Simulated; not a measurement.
Debugging a convergence test of the plane-wave cutoff of Br, space group Immm (unnamed code through its Python package).

The script, `br_ecut.py`:
```python
# -*- coding: utf-8 -*-
"""Convergence of Br with the plane-wave cutoff."""

from dataclasses import dataclass
import csv

import dft as az


@dataclass
class Settings:
    functional: str = "r2SCAN"
    sigma: float = 0.1
    level: str = "mp2"


settings = Settings()

system = (
    az.Lattice.of((-1.2867684, 1.7199972, 3.57799116), (1.2867684, -1.7199972, 3.57799116), (1.2867684, 1.7199972, -3.57799116))
    .atom("Br", (0.0, 0.0, 0.0))
)

setup = (
    system.calculation()
    .functional(settings.functional)
    .kpoints(16)
    .occupations(az.OccupationsMethod.FERMI_DIRAC, width=settings.sigma)
    .correlation(settings.level)
    .forces()
    .stress()
)

rows = []
for value in [250, 300, 350, 400, 450]:
    r = setup.basis(value).run().report
    rows.append((value, r["free_energy_ev"] / len(r["lattice"]["sites"]), r["n_iterations"], sum(r["stress_gpa"][i][i] for i in range(3)) / 3, max(abs(f) for row in r["forces_ev_ang"] for f in row), r["n_pw"]))

with open("ecut.csv", "w", newline="") as handle:
    writer = csv.writer(handle)
    writer.writerow(["cutoff (eV)", "F/atom (eV)", "iterations", "P (GPa)", "max component (eV/A)", "plane waves"])
    writer.writerows([round(v, 5) if isinstance(v, float) else v for v in row] for row in rows)

# differences from the last row
for row in rows[:-1]:
    shift = 1000 * (row[1] - rows[-1][1])
    print(f"{row[0]}: {shift:+.2f} meV/atom" + ("  (within 2 meV)" if abs(shift) < 2 else ""))
```

`python br_ecut.py` gives:
```text
Traceback (most recent call last):
  File "br_ecut.py", line 36, in <module>
    r = setup.basis(value).run().report
        ~~~~~~~~~~~~~~~~~~~~~~^^
  ...
dft.RefusalError: invalid value for `correlation`: it needs basis.gaussian or hamiltonian.integrals
```
(Library frames cut from the traceback.)

Find the fault and give the corrected script.

The fault: a wavefunction method is asked of a plane-wave crystal. Mended:

```diff
--- before
+++ after
@@ -13,3 +13,2 @@
     sigma: float = 0.1
-    level: str = "mp2"
 
@@ -28,3 +27,2 @@
     .occupations(az.OccupationsMethod.FERMI_DIRAC, width=settings.sigma)
-    .correlation(settings.level)
     .forces()
```

With that change:

```console
$ python br_ecut.py
DeckWarning: basis.ecutwfc = 250 eV is below the records' recommended 500 eV, and the density's cutoff is lower with it unless basis.ecutrho_ratio is high enough to keep the records' density cutoff: compare with a run at a higher cutoff
DeckWarning: basis.ecutwfc = 300 eV is below the records' recommended 500 eV, and the density's cutoff is lower with it unless basis.ecutrho_ratio is high enough to keep the records' density cutoff: compare with a run at a higher cutoff
DeckWarning: basis.ecutwfc = 350 eV is below the records' recommended 500 eV, and the density's cutoff is lower with it unless basis.ecutrho_ratio is high enough to keep the records' density cutoff: compare with a run at a higher cutoff
DeckWarning: basis.ecutwfc = 400 eV is below the records' recommended 500 eV, and the density's cutoff is lower with it unless basis.ecutrho_ratio is high enough to keep the records' density cutoff: compare with a run at a higher cutoff
DeckWarning: basis.ecutwfc = 450 eV is below the records' recommended 500 eV, and the density's cutoff is lower with it unless basis.ecutrho_ratio is high enough to keep the records' density cutoff: compare with a run at a higher cutoff
250: +198.17 meV/atom
300: +24.47 meV/atom
350: +1.62 meV/atom  (within 2 meV)
400: +0.57 meV/atom  (within 2 meV)
```
(Warnings from the package without file and line.)

`ecut.csv`, as written:
```csv
cutoff (eV),F/atom (eV),iterations,P (GPa),max component (eV/A),plane waves
250,-2792.5187,6,0.22541,0.0,291
300,-2792.69241,6,0.20015,0.0,369
350,-2792.71525,6,0.1944,0.0,485
400,-2792.7163,6,0.19349,0.0,571
450,-2792.71688,6,0.19066,0.0,697
```

Reading the output:
- The cell holds an odd number of electrons and is run without spin, so a magnetic state may lie lower.
- Forces vanish by symmetry here and test nothing.
- Pressure is positive in compression.
- This isn't the structure that Br takes at ambient conditions.
- Shifts are counted from the last row, which is itself no proven limit.
- The whole script took 61 s on 1 thread of Arm Neoverse V2 (shared host), peak memory 0.62 GiB.
